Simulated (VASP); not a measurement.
This VASP 6.6.1 run on LiPd needs a look.

File run.py:

```python
from ase.calculators.vasp import Vasp
from ase.dft.dos import DOS
from ase.io import read

atoms = read('POSCAR')
calc = Vasp(
    directory='calc',
    xc='revpbe',
    pp='PBE',
    setups='recommended',
    prec='Accurate',
    encut=520,
    ediff=1e-06,
    ismear=0,
    sigma=0.01,
    lreal=False,
    lasph=True,
    nelm=74,
    algo='Fast',
    isif=2,
    lwave=False,
    lcharg=False,
    lmaxmix=4,
    ivdw=4,
    lorbit=11,
    ispin=2,
    nupdown=60,
    kpts=[11, 11, 7],
    gamma=True,
    magmom=[0.0, 0.0],
)
atoms.calc = calc

print('energy (eV):', atoms.get_potential_energy())
print('free energy (eV):', atoms.get_potential_energy(force_consistent=True))
print('forces (eV/A):')
print(atoms.get_forces())
print('stress (eV/A^3, Voigt):', atoms.get_stress())
print('Fermi level (eV):', calc.get_fermi_level())
print('moment (muB):', atoms.get_magnetic_moment())
print('site moments (muB):', atoms.get_magnetic_moments())
dos = DOS(calc, width=0.1, window=(-10, 10), npts=201)
print('E - E_F (eV), DOS (1/eV)')
for e, g in zip(dos.get_energies(), dos.get_dos()):
    print(f'{e:8.3f} {g:10.4f}')
```

Contents of POSCAR:

```
LiPd
1.0
    2.8064110000      0.0269350000      0.0343230000
   -1.3798790000      2.3680160000     -0.0349610000
    0.0512330000     -0.0306770000      4.1000550000
Pd Li
1 1
Direct
    0.3333333333      0.6666666667      0.5000000000
    0.0000000000      0.0000000000      0.0000000000
```

Potentials or basis: VASP PAW PBE potentials, release 64 (Pd, Li_sv).

Run with:

```bash
$ python run.py
```

Output:

```text

```

OUTCAR:

```text
ENCUT = 520.000000
   NUPDOWN = 60.000000
[... 209 lines left out ...]
  volume of cell :       27.39
 maximum number of plane-waves:       752
 NGX is ok and might be reduce to    24
   NGX = 11   NGY = 11   NGZ = 15
```

Task: Diagnose the run.

Result: The calculation hadn't finished when its time ran out. The input holds a flaw that was put in on purpose: moment fixed beyond the electrons at hand (ISPIN = 2; NUPDOWN = 60).

Timing: the VASP run behind this (2 atoms in its input) was stopped at its time limit after 5 min of wall time on one MPI rank of Intel Xeon Platinum 8259CL (Skylake/Cascade Lake). The host was shared with other jobs, which can slow a run.
